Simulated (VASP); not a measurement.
A calculation with VASP 6.6.1 of ScRu (ASE script, structure from a CIF):

The input run.py:

```python
from ase.calculators.vasp import Vasp
from ase.dft.bandgap import bandgap
from ase.io import read

atoms = read('ScRu.cif', primitive_cell=True, subtrans_included=False)
calc = Vasp(
    directory='calc',
    xc='lda',
    pp='LDA',
    setups='recommended',
    prec='Accurate',
    encut=520,
    ediff=1e-06,
    ismear=0,
    sigma=0.1,
    lreal=False,
    lasph=True,
    nelm=60,
    algo='Normal',
    isif=2,
    lwave=False,
    lcharg=False,
    kpts=[8, 8, 8],
    gamma=True,
)
atoms.calc = calc

print('energy (eV):', atoms.get_potential_energy())
print('free energy (eV):', atoms.get_potential_energy(force_consistent=True))
print('forces (eV/A):')
print(atoms.get_forces())
print('stress (eV/A^3, Voigt):', atoms.get_stress())
print('Fermi level (eV):', calc.get_fermi_level())
gap, top, bottom = bandgap(calc)
print('band gap (eV):', gap, 'from (spin, k, band)', top, 'to', bottom)
```

Contents of ScRu.cif:

```cif
data_ScRu
_cell_length_a 3.20300000
_cell_length_b 3.20300000
_cell_length_c 3.20300000
_cell_angle_alpha 90.00000000
_cell_angle_beta 90.00000000
_cell_angle_gamma 90.00000000
_space_group_name_H-M_alt 'Pm-3m'
_space_group_name_Hall '-P 4 2 3'
_space_group_IT_number 221
loop_
_space_group_symop_operation_xyz
'x,y,z'
'-x,-y,-z'
'-y,x,z'
'y,-x,-z'
'-x,-y,z'
'x,y,-z'
'y,-x,z'
'-y,x,-z'
'x,-y,-z'
'-x,y,z'
'-y,-x,-z'
'y,x,z'
'-x,y,-z'
'x,-y,z'
'y,x,-z'
'-y,-x,z'
'z,x,y'
'-z,-x,-y'
'z,-y,x'
'-z,y,-x'
'z,-x,-y'
'-z,x,y'
'z,y,-x'
'-z,-y,x'
'-z,x,-y'
'z,-x,y'
'-z,-y,-x'
'z,y,x'
'-z,-x,y'
'z,x,-y'
'-z,y,x'
'z,-y,-x'
'y,z,x'
'-y,-z,-x'
'x,z,-y'
'-x,-z,y'
'-y,z,-x'
'y,-z,x'
'-x,z,y'
'x,-z,-y'
'-y,-z,x'
'y,z,-x'
'-x,-z,-y'
'x,z,y'
'y,-z,-x'
'-y,z,x'
'x,-z,y'
'-x,z,-y'
loop_
_atom_site_label
_atom_site_type_symbol
_atom_site_symmetry_multiplicity
_atom_site_Wyckoff_symbol
_atom_site_fract_x
_atom_site_fract_y
_atom_site_fract_z
_atom_site_occupancy
Ru1 Ru 1 a 0.0000000000 0.0000000000 0.0000000000 1
Sc1 Sc 1 b 0.5000000000 0.5000000000 0.5000000000 1
```

Potentials or basis: VASP PAW LDA potentials, release 64 (Ru_pv, Sc_sv).

Run with:

```console
$ python run.py
```

Write the same calculation in another form: native input, structure from a POSCAR.

As run:

The input INCAR:

```
ALGO = Normal ; EDIFF = 1E-6
ENCUT = 520 ; GGA = CA
ISIF = 2 ; ISMEAR = 0
LASPH = T ; LCHARG = F
LREAL = F ; LWAVE = F
NBANDS = 20 ; NELM = 60
PREC = Accurate ; SIGMA = 0.1
```

The input KPOINTS:

```
k-points
0
Gamma
  8 8 8
```

File POSCAR:

```
ScRu
3.203
    1.000000000000      0.000000000000      0.000000000000
    0.000000000000      1.000000000000      0.000000000000
    0.000000000000      0.000000000000      1.000000000000
Ru Sc
1 1
Direct
    0.0000000000      0.0000000000      0.0000000000
    0.5000000000      0.5000000000      0.5000000000
```

Potentials or basis: VASP PAW LDA potentials, release 64 (Ru_pv, Sc_sv).

Command:

```sh
$ cat potpaw_LDA.64/Ru_pv/POTCAR potpaw_LDA.64/Sc_sv/POTCAR > POTCAR
$ mpirun -np 1 vasp_std > vasp.out
```

Both were run:

|  | ASE script, structure from a CIF | native input, structure from a POSCAR |
| --- | --- | --- |
| Pressure | -9.1 GPa | -9.1 GPa |
| Band gap on the k mesh | none (metal or under the smearing width) | none (metal or under the smearing width) |

Keys that steer only the numerical path or the files written may differ.

Timing: of two timed runs behind this (LDA single point; inputs of 2 atoms), the shorter needed 9.5 s of wall time and the longer 13 s, on one MPI rank of Intel Xeon Platinum 8488C (Sapphire Rapids). The hosts were shared with other jobs, which can slow a run.
